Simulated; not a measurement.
HfTaCN: what symmetry allows forces and stress to be

```xyz
4
Lattice="1.6236 0.9374 5.6404 -1.6236 0.9374 5.6404 0.0000 -1.8748 5.6404" Properties=species:S:1:pos:R:3 pbc="T T T"
Hf    0.0000    0.0000    4.3407
Ta    0.0000    0.0000   12.6336
C     0.0000    0.0000   -0.0645
N     0.0000    0.0000    8.4720
```

All numbers below come from DFT PBE, scalar-relativistic, plane waves, PAW.

Plane waves to 420 eV, a k mesh through Γ of 15×15×15 on the computed 4-atom cell and Gaussian smearing (0.10 eV); no spin polarisation.

This distorted cell has space group R3m, with 6 operations.

Question: Without a calculation: in which directions can each atom feel a force?

Answer: A force must be left unchanged by every operation that keeps its atom in place, so it lies in the space that those operations leave fixed. Atoms that the group maps onto each other feel forces of one size.
```
atom site symmetry operations at the site equivalent to atom allowed force (Cartesian)
 Hf1             3m                       6                   1   along (0.00, 0.00, 1.00)
 Ta2             3m                       6                   2   along (0.00, 0.00, 1.00)
  C3             3m                       6                   3   along (0.00, 0.00, 1.00)
  N4             3m                       6                   4   along (0.00, 0.00, 1.00)
```

That leaves 4 independent force components of 12, tied by 1 condition that the forces sum to zero, so 3 remain. A relaxation in this cell that keeps the symmetry moves the atoms in these directions alone.

Question: And the stress tensor?

Answer: It must be invariant under the point group, which leaves 2 independent components: yz, xz, xy vanish; xx = yy.

Question: Do the computed values obey this?

Answer: Yes. Forces (eV/Å):
```
Hf1  0.000  0.000 -0.796
Ta2  0.000  0.000 -0.430
C3   0.000  0.000  1.732
N4   0.000  0.000 -0.505
```

Stress (GPa, compression positive, xx yy zz yz xz xy): -18.21 -18.21 -32.46 0.00 0.00 0.00. The program imposes the same operations on density, forces and stress, so this confirms the analysis and is no independent test of the calculation.

Spin–orbit coupling is left out, which can shift energies with elements as heavy as these.

Cost: the PBE single point behind this (4 atoms in its input) took 74 s of wall time on one thread (processor not recorded). The command was `dft run input.yaml --threads 1 --pin off --max-ram 1331MiB --backend cpu --events-out ev --progress --plain --runs-dir out`. The program was a development build.
